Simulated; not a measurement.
The system is SrCo2P2.

```
Sr Co P
1.0
    -1.89700    1.89700    5.80500
     1.89700   -1.89700    5.80500
     1.89700    1.89700   -5.80500
Sr Co P
1 2 2
Direct
  0.00000 0.00000 0.00000
  0.25000 0.75000 0.50000
  0.75000 0.25000 0.50000
  0.64750 0.64750 0.00000
  0.35250 0.35250 0.00000
```

Base run:

| Item | Value |
| --- | --- |
| Program | unnamed code |
| Functional | PBEsol |
| Potentials or basis | built-in PAW |
| Cutoff | 420 eV (not typed: the program's choice for these potentials) |
| k mesh | 8 × 8 × 8 |
| Occupations | fermi-dirac, width 0.05 eV |
| Spin | collinear spin, ferromagnetic start |
| Starting moments | [0.0, 2.5, 2.5, 0.0, 0.0] μB |
| Fixed moment | 5 μB |

Its results: pressure 2.3 GPa; site moments Sr +0.13; Co +1.78; P +0.21 μB; largest force 0.718 eV/Å.

Task: The run is repeated on the same cell with these changes: fixed moment from 5 μB to 8 μB; moments at the start from [0.0, 2.5, 2.5, 0.0, 0.0] to [0.0, 4.0, 4.0, 0.0, 0.0]. What comes out?

Result: Pressure 13.7 GPa; site moments Sr +0.39; Co +2.37; P +0.45 μB; largest force 1.907 eV/Å.

Caveats: the total moment is fixed, so each spin has its own Fermi level; the PAW data sets come from PBE, with cores solved anew for the run's functional, which leaves a small shift of forces and pressure; the thresholds are loose for stress; forces of over 1 eV/Å show positions far from the minimum, so gaps and moduli don't describe the material at rest (some runs).

Time and hardware: of two timed runs behind this (PBEsol single point; inputs of 5 atoms), the shorter needed 24 s of wall time and the longer 36 s, on one thread of Intel Xeon at 2.3 GHz. Launch command: `dft run input.yaml --threads 1 --pin off --max-ram 3584MiB --backend cpu --events-out ev --progress --plain --runs-dir out`. The hosts were shared with other jobs. The program was a development build.
